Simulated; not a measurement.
# TaSe2 (R3m): further runs

The runs below take TaSe2 through single point, equation of state, with LDA.

Everything below comes from runs of the program. Logs are shortened: lines on timing, memory, paths and dates and some standing lists are left out, and cuts for length are marked.

## 1. The structure

It takes space group R3m (No. 160, trigonal). The conventional cell has a = 3.472 Å, b = 3.472 Å, c = 20.218 Å, α = 90.00°, β = 90.00°, γ = 120.00°. Ta (site symmetry 3m) has 6 Se at 2.60 to 2.61 Å as nearest neighbours. Se (site symmetry 3m) has 3 Ta at 2.61 Å as nearest neighbours. Around Se (site symmetry 3m) lie 3 Ta at 2.60 Å.

Measurements of this composition are mostly on another form, of space group No. 194.

## 2. Single point, LDA, 22.04 Å³/atom (volume scaled by 0.94)

input.yaml

```yaml
crystal:
  lattice:
    - [1.7004675056, 0.9817653721, 6.6016931884]
    - [-1.7004675056, 0.9817653721, 6.6016931884]
    - [0.0, -1.9635307442, 6.6016931884]
  atoms:
    - { symbol: Ta, position: [0.99993793, 0.99993793, 0.99993793] }
    - { symbol: Se, position: [0.58417106, 0.58417106, 0.58417106] }
    - { symbol: Se, position: [0.74889101, 0.74889101, 0.74889101] }
hamiltonian:
  xc: lda
  pseudopotentials: { kind: paw }
kpoints:
  mp_grid: { grid: [9, 9, 9] }
scf:
  occupations: { method: fermi_dirac, width: 0.05 }
output:
  forces: true
  stress: true
  eigenvalues: true
```

Potentials or basis: built-in PAW.

Started as:

```sh
$ dft run input.yaml --threads 2 --pin off --max-ram 5632MiB --backend cpu --events-out ev --progress --plain --runs-dir out
```

What it wrote:

```text
Warning: RAYON_NUM_THREADS=2 ignored (pool sized by the plan → 2); use --threads N
basis.fft_grid_basis auto: the FFT boxes are laid along the combinations [[1, 0, -1], [0, 1, -1], [0, 0, 1]] of the cell's own vectors, 3.401, 3.401 and 6.888 Å long. The dense box has 24×24×48 points. Along the cell's own vectors, as sized, it would have 48×48×48, 4.00 times as many. Of the 6 symmetry operations that the crystal satisfies within crystal.symmetry.tolerance (time reversal apart; of a slab, those that keep its plane) the dense box along the cell's own vectors carries 6, and the one as laid loses 4 of those. basis.fft_grid_basis: typed keeps the cell's own vectors: state it where this run's energies or levels are differenced outside the engine with another run's, or held beside a run that keeps those vectors.
Engine: dft, x86_64-unknown-linux-gnu
Pseudopotentials: kind: paw
Pseudopotential: Ta, paw, valence charge 13, recommended cutoff 420 eV (normal), Ta.paw
Pseudopotential: Se, paw, valence charge 16, recommended cutoff 420 eV (normal), Se.paw
Functional definition: SPW92
  exchange = slater_x
  correlation = pw_c
Crystal: 3 atoms, lattice volume = 66.128 Å³
Basis set: ecut = 420 eV, 1295 PW (Γ), FFT grids on a1−a3, a2−a3, a3
Bands: 27, of which v1, the nominal top of the filled ones, is band 23 counted from 1 (22 counted from 0)
Symmetry: 6 space group operations
Space group: R3m (ITA 160), of the structure as read, at distance tolerance 4.0e-5 Å
k-points: 85 of 729 (time reversal used)
Non-local potential: Ta, projectors of the file, l = 0: 3, l = 1: 2, l = 2: 2, l = 3: 1
Non-local potential: Se, projectors of the file, l = 0: 2, l = 1: 2, l = 2: 3, l = 3: 1
PAW form: soft (Blöchl's): semilocal exchange-correlation on the pseudo side does not see the compensation charge
PAW frozen core: Ta, regenerated for the run's functional, and the local potential with it (the file was generated under x = pbe(κ = 0.804, μ = 0.2195149727645171), c = pbe(β = 0.06672455060314922))
PAW frozen core: Se, regenerated for the run's functional, and the local potential with it (the file was generated under x = pbe(κ = 0.804, μ = 0.2195149727645171), c = pbe(β = 0.06672455060314922))
PAW one-centre angular grid: Ta, 590 points (default); XC on 64 Gauss nodes
PAW one-centre angular grid: Se, 590 points (default); XC on 64 Gauss nodes
Initial density: superposition of atomic densities (neutral atoms: chi_scale 0, normalization atom), corrected by the library's trained network
Initial wavefunctions: pseudopotential atomic-orbital guess
Functional: x = slater, c = lda
SCF iter   1: F=—  HF=-20451.612406 eV  |F-HF|=—  |Δ(HF+E_count)|=         —  Δρ=5.39e-3  dr2=7.20e-3  ethr=1.77e-3  ⟨swp⟩=5.9  Hψ=9291  notcnv=0
preconditioner: auto → LDOS  [metal: Δε(μ)=0.022 eV  Ē_g=8.539 eV  σ=0.050 eV  W_gap=0.11  n_scr=22 (ndim 8)  ℏωp=18.8 eV  f_vac=0.087  D(μ)=2.47/eV (n_scr^D=22)  β→1.0]
SCF iter   2: F=—  HF=-20451.613668 eV  |F-HF|=—  |Δ(HF+E_count)|=   1.26e-3  Δρ=8.55e-4  dr2=4.68e-4  ethr=1.60e-5  ⟨swp⟩=2.4  Hψ=4819  notcnv=0
SCF iter   3: F=—  HF=-20451.613561 eV  |F-HF|=—  |Δ(HF+E_count)|=   1.07e-4  Δρ=3.42e-4  dr2=1.26e-4  ethr=1.04e-6  ⟨swp⟩=2.0  Hψ=4127  notcnv=0
SCF iter   4: F=—  HF=-20451.613536 eV  |F-HF|=—  |Δ(HF+E_count)|=   2.50e-5  Δρ=1.42e-4  dr2=1.13e-5  ethr=2.81e-7  ⟨swp⟩=2.0  Hψ=3960  notcnv=0
SCF iter   5: F=—  HF=-20451.613535 eV  |F-HF|=—  |Δ(HF+E_count)|=   1.13e-6  Δρ=4.03e-5  dr2=7.25e-7  ethr=2.52e-8  ⟨swp⟩=2.0  Hψ=2836  notcnv=0
SCF iter   6: F=-20451.613535 eV  HF=-20451.613535 eV  |F-HF|=2.25e-8  |Δ(HF+E_count)|=   1.00e-7  Δρ=1.04e-5  dr2=6.16e-8  ethr=2.22e-10  ⟨swp⟩=6.0  Hψ=10073  notcnv=0
SCF 1 converged in 6 iterations: F = -20451.613535 eV  dr2 = 6.16e-8
SCF converged after 6 iterations
Free energy (F): -20451.613535 eV
Harris-Foulkes:  -20451.613535 eV  (|F-HF|=2.25e-8)
Internal energy: -20451.593182 eV  (E = F + TS)
E sigma→0 (E₀):  -20451.603359 eV
Entropy (-TS):   -0.020353 eV (-6.784 meV/atom)
Fermi energy:    10.665157 eV
--- Per-component energies (eV) ---
  E_band       = -894.477926
  E_kinetic    = 608.613330
  E_local      = -5926.240192  (includes V_loc(G=0)·N_el)
  E_nonlocal   = -1158.088175
  E_hartree    = 2837.954754
  E_xc         = -426.061221
  E_vxc        = -403.683758  (∫ρ·V_xc dr)
  E_paw        = -11802.807186  (= ΣΔE_a)
  E_vpaw       = 309.014298  (= ΣTr[D̂ρ^β])
  E_aug_tail   = -0.001063  (compensation charges beyond the density's cutoff)
  E_ewald      = -4589.657058
  E_core_change = 4.693627  (= ΣΔE_core)
  E_smearing   = -0.020353  (= −TS)
  E_closure    = 0.000000  (closes the sum)
  Σ components = -20451.613535   (vs F -20451.613535, Δ=0.00e0)
--- Forces (eV/Å), atoms counted from 1 ---
  atom   1  Ta     0.00000000    -0.00000000    -0.00160061
  atom   2  Se    -0.00000000     0.00000000    -0.50886394
  atom   3  Se     0.00000000    -0.00000000     0.51053706
  max |Σ_I F_I| component: 7.25e-5 eV/Å
--- Stress (GPa, compression-positive) ---
        0.656848       0.000000       0.000000
        0.000000       0.656848      -0.000000
        0.000000      -0.000000       2.156875
  P = ⅓ Tr σ = 1.1569 GPa (11.569 kbar)
--- Band table (eV; the first three rows and the last of 85) ---
  k-point 0: bands = ["-57.1447", "-36.6146", "-36.6146", "-36.6101", "-36.6101", "-36.5932", "-36.5932", "-36.5892", "-36.5892", "-36.5835", "-36.5788", "-23.6993", "-23.5910", "-23.5910", "-3.7388", "-2.1550", "4.5927", "8.6213", "8.6213", "9.7660", "9.7660", "10.3167", "11.0216", "14.0270", "14.0270", "14.3309", "14.3309"]
  k-point 1: bands = ["-57.1435", "-36.6146", "-36.6143", "-36.6101", "-36.6098", "-36.5933", "-36.5932", "-36.5893", "-36.5892", "-36.5834", "-36.5787", "-23.6928", "-23.6212", "-23.5978", "-3.5700", "-2.0989", "4.8189", "8.0627", "8.7778", "9.0931", "9.4687", "10.4207", "11.0330", "13.6378", "13.9484", "14.1562", "14.3806"]
  k-point 2: bands = ["-57.1404", "-36.6146", "-36.6134", "-36.6101", "-36.6089", "-36.5935", "-36.5933", "-36.5896", "-36.5893", "-36.5829", "-36.5782", "-23.6969", "-23.6763", "-23.6150", "-3.1095", "-1.9464", "5.3964", "6.9537", "8.0176", "8.8714", "9.1765", "10.0739", "10.6907", "13.1679", "13.8828", "14.3492", "15.0245"]
  k-point 84: bands = ["-57.1435", "-36.6146", "-36.6143", "-36.6101", "-36.6098", "-36.5933", "-36.5933", "-36.5893", "-36.5892", "-36.5833", "-36.5788", "-23.6928", "-23.6212", "-23.5979", "-3.4118", "-2.3653", "5.6910", "7.9675", "8.0398", "8.7541", "9.5080", "9.6796", "11.6086", "13.8317", "14.0312", "14.1363", "14.4738"]
```

Wall time 5.8 s (2 threads of AMD EPYC 7R43 (Zen 3), shared host); peak memory 0.43 GiB.

What came out:

```yaml
Free_energy: -20451.6135 eV
Pressure: 1.2 GPa
Largest_force: 0.511 eV/Å
Band_gap_on_the_k_mesh: none (metal or under the smearing width)
```

Caveat: the PAW data sets come from PBE, with cores solved anew for the run's functional, which leaves a small shift of forces and pressure.

## 3. Single point, LDA, 22.51 Å³/atom (volume scaled by 0.96)

input.yaml, as its differences from that of step 2:

```diff
@@ -2,5 +2,5 @@
   lattice:
-    - [1.7004675056, 0.9817653721, 6.6016931884]
-    - [-1.7004675056, 0.9817653721, 6.6016931884]
-    - [0.0, -1.9635307442, 6.6016931884]
+    - [1.7124430234, 0.9886794405, 6.6481855173]
+    - [-1.7124430234, 0.9886794405, 6.6481855173]
+    - [0.0, -1.9773588811, 6.6481855173]
   atoms:
@@ -20 +20,5 @@
   eigenvalues: true
+  write_density: true
+  write_potential: true
+  elf: true
+  volumetric_format: npy
```

Potentials or basis: built-in PAW.

Started as:

```sh
$ dft run input.yaml --threads 2 --pin off --max-ram 5632MiB --backend cpu --events-out ev --progress --plain --runs-dir out
```

It took 9.9 s on 2 threads of AMD EPYC 7R43 (Zen 3), shared host; peak memory 0.51 GiB.

It converged, with:

```
Free energy            : -20451.6127 eV
Pressure               : -1.3 GPa
Largest force          : 0.184 eV/Å
Band gap on the k mesh : none (metal or under the smearing width)
```

Caveat: the PAW data sets come from PBE, with cores solved anew for the run's functional, which leaves a small shift of forces and pressure.

## 4. Single point, LDA, 22.98 Å³/atom (volume scaled by 0.98)

input.yaml, as its differences from that of step 3:

```diff
@@ -2,5 +2,5 @@
   lattice:
-    - [1.7124430234, 0.9886794405, 6.6481855173]
-    - [-1.7124430234, 0.9886794405, 6.6481855173]
-    - [0.0, -1.9773588811, 6.6481855173]
+    - [1.7242533485, 0.9954981349, 6.6940365214]
+    - [-1.7242533485, 0.9954981349, 6.6940365214]
+    - [0.0, -1.9909962698, 6.6940365214]
   atoms:
@@ -20,5 +20 @@
   eigenvalues: true
-  write_density: true
-  write_potential: true
-  elf: true
-  volumetric_format: npy
```

Started as:

```sh
$ dft run input.yaml --threads 2 --pin off --max-ram 5632MiB --backend cpu --events-out ev --progress --plain --runs-dir out
```

Run time: 6 s. Hardware: 2 threads of AMD EPYC 7R43 (Zen 3), shared host; peak memory 0.44 GiB.

Results (log left out):

| Item | Value |
| --- | --- |
| Free energy | -20451.5916 eV |
| Pressure | -3.5 GPa |
| Largest force | 0.122 eV/Å |
| Band gap on the k mesh | none (metal or under the smearing width) |

Caveat: the PAW data sets come from PBE, with cores solved anew for the run's functional, which leaves a small shift of forces and pressure.

## 5. Single point, LDA, 23.45 Å³/atom

input.yaml, as its differences from that of step 4:

```diff
@@ -2,5 +2,5 @@
   lattice:
-    - [1.7242533485, 0.9954981349, 6.6940365214]
-    - [-1.7242533485, 0.9954981349, 6.6940365214]
-    - [0.0, -1.9909962698, 6.6940365214]
+    - [1.7359040624, 1.0022246777, 6.73926787]
+    - [-1.7359040624, 1.0022246777, 6.73926787]
+    - [0.0, -2.0044493554, 6.73926787]
   atoms:
```

Started as:

```sh
$ dft run input.yaml --threads 2 --pin off --max-ram 5632MiB --backend cpu --events-out ev --progress --plain --runs-dir out
```

Wall time 6.3 s (2 threads of AMD EPYC 7R43 (Zen 3), shared host); peak memory 0.43 GiB.

Results (log left out):

* Free energy: -20451.5522 eV
* Pressure: -5.4 GPa
* Largest force: 0.403 eV/Å
* Band gap on the k mesh: none (metal or under the smearing width)

Caveat: the PAW data sets come from PBE, with cores solved anew for the run's functional, which leaves a small shift of forces and pressure.

## 6. Single point, LDA, 23.92 Å³/atom (volume scaled by 1.02)

input.yaml, as its differences from that of step 5:

```diff
@@ -2,5 +2,5 @@
   lattice:
-    - [1.7359040624, 1.0022246777, 6.73926787]
-    - [-1.7359040624, 1.0022246777, 6.73926787]
-    - [0.0, -2.0044493554, 6.73926787]
+    - [1.7474004508, 1.0088621207, 6.7839000838]
+    - [-1.7474004508, 1.0088621207, 6.7839000838]
+    - [0.0, -2.0177242413, 6.7839000838]
   atoms:
```

Potentials or basis: built-in PAW.

Started as:

```sh
$ dft run input.yaml --threads 2 --pin off --max-ram 5632MiB --backend cpu --events-out ev --progress --plain --runs-dir out
```

Run time: 6.6 s. Hardware: 2 threads of AMD EPYC 7R43 (Zen 3), shared host; peak memory 0.41 GiB.

Results (log left out):

```yaml
Free_energy: -20451.4966 eV
Pressure: -7.2 GPa
Largest_force: 0.662 eV/Å
Band_gap_on_the_k_mesh: none (metal or under the smearing width)
```

Caveat: the PAW data sets come from PBE, with cores solved anew for the run's functional, which leaves a small shift of forces and pressure.

## 7. Single point, LDA, 24.39 Å³/atom (volume scaled by 1.04)

input.yaml, as its differences from that of step 6:

```diff
@@ -2,5 +2,5 @@
   lattice:
-    - [1.7474004508, 1.0088621207, 6.7839000838]
-    - [-1.7474004508, 1.0088621207, 6.7839000838]
-    - [0.0, -2.0177242413, 6.7839000838]
+    - [1.758747525, 1.015413357, 6.8279526174]
+    - [-1.758747525, 1.015413357, 6.8279526174]
+    - [0.0, -2.0308267139, 6.8279526174]
   atoms:
```

Started as:

```sh
$ dft run input.yaml --threads 2 --pin off --max-ram 5632MiB --backend cpu --events-out ev --progress --plain --runs-dir out
```

Wall time 6.3 s (2 threads of AMD EPYC 7R43 (Zen 3), shared host); peak memory 0.45 GiB.

It converged, with:

```
Free energy            : -20451.4263 eV
Pressure               : -8.8 GPa
Largest force          : 0.902 eV/Å
Band gap on the k mesh : none (metal or under the smearing width)
```

Caveat: the PAW data sets come from PBE, with cores solved anew for the run's functional, which leaves a small shift of forces and pressure.

## 8. Single point, LDA, 24.86 Å³/atom (volume scaled by 1.06)

input.yaml, as its differences from that of step 7:

```diff
@@ -2,5 +2,5 @@
   lattice:
-    - [1.758747525, 1.015413357, 6.8279526174]
-    - [-1.758747525, 1.015413357, 6.8279526174]
-    - [0.0, -2.0308267139, 6.8279526174]
+    - [1.7699500405, 1.0218811323, 6.871443934]
+    - [-1.7699500405, 1.0218811323, 6.871443934]
+    - [0.0, -2.0437622647, 6.871443934]
   atoms:
```

Started as:

```sh
$ dft run input.yaml --threads 2 --pin off --max-ram 5632MiB --backend cpu --events-out ev --progress --plain --runs-dir out
```

Wall time 7.1 s (2 threads of AMD EPYC 7R43 (Zen 3), shared host); peak memory 0.45 GiB.

The run converged. Its results:

```yaml
Free_energy: -20451.3430 eV
Pressure: -10.2 GPa
Largest_force: 1.124 eV/Å
Band_gap_on_the_k_mesh: none (metal or under the smearing width)
```

Caveat: the PAW data sets come from PBE, with cores solved anew for the run's functional, which leaves a small shift of forces and pressure; forces of over 1 eV/Å show positions far from the minimum, so gaps and moduli don't describe the material at rest.

## 9. Equation of state, LDA

Potentials or basis: built-in PAW.

No new run: the results of the series are fitted here.

Results:

* Equilibrium volume: 22.26 Å³/atom
* Bulk modulus at fixed shape and positions: 117 GPa
* Pressure derivative of the bulk modulus: 4.3

Energy against volume, from the lowest point:
| volume (Å³/atom) | energy (meV/atom) |
| --- | --- |
| 22.043 | 0.00 |
| 22.512 | 0.26 |
| 22.981 | 7.31 |
| 23.449 | 20.44 |
| 23.918 | 38.99 |
| 24.387 | 62.41 |
| 24.856 | 90.17 |

Caveat: the cell was scaled at fixed shape and fractional positions, which overstates the stiffness of a crystal with free parameters, most of all of layers and chains. Spin-orbit coupling is left out, which matters for the levels of Ta.
